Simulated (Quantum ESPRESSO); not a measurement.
Runs of Quantum ESPRESSO 7.5 on TlBr. The structure is cubic, space group Pm-3m (No. 221). The conventional cell has a = 3.980 Å, b = 3.980 Å, c = 3.980 Å, α = 90.00°, β = 90.00°, γ = 90.00°. Tl (site symmetry m-3m) is surrounded by 8 Br at 3.45 Å. Around Br (site symmetry m-3m) lie 8 Tl at 3.45 Å. 

```csv
share of exact exchange,gap on the mesh (eV)
0.35,3.92
0.1,2.70
0.15,2.95
0.25,(b)
0.5,(a)
0.05,2.46
```

Alike in all rows: task single point; level r2SCAN-X; potentials or basis SG15 PBE 1.2; no spin polarisation; cell as given; k mesh 2 × 2 × 2; cutoff (eV) 844; smearing fixed; the mesh is coarse, so values aren't converged.

Task: Fill in the values left out.

Result: (a) 4.65; (b) 3.43.

Caveats: all runs use coarse meshes; the mesh is coarse for exact exchange, which widens gaps; spin-orbit coupling is left out, which as a rule narrows the gap of such compounds by several tenths of an eV.

A k mesh can miss the band edges, and the runs leave out spin-orbit coupling on Br, Tl.

Runs at the PBE level aren't shown here.

Cost: 6 timed runs behind this (r2SCAN-X single point; inputs of 2 atoms) took 41 to 54 s of wall time each (median 46 s), on 2 MPI ranks of Arm Neoverse V1. Launch command: `OMP_NUM_THREADS=1 mpirun -n 2 pw.x -in pw.in > pw.out`. The hosts were shared with other jobs.
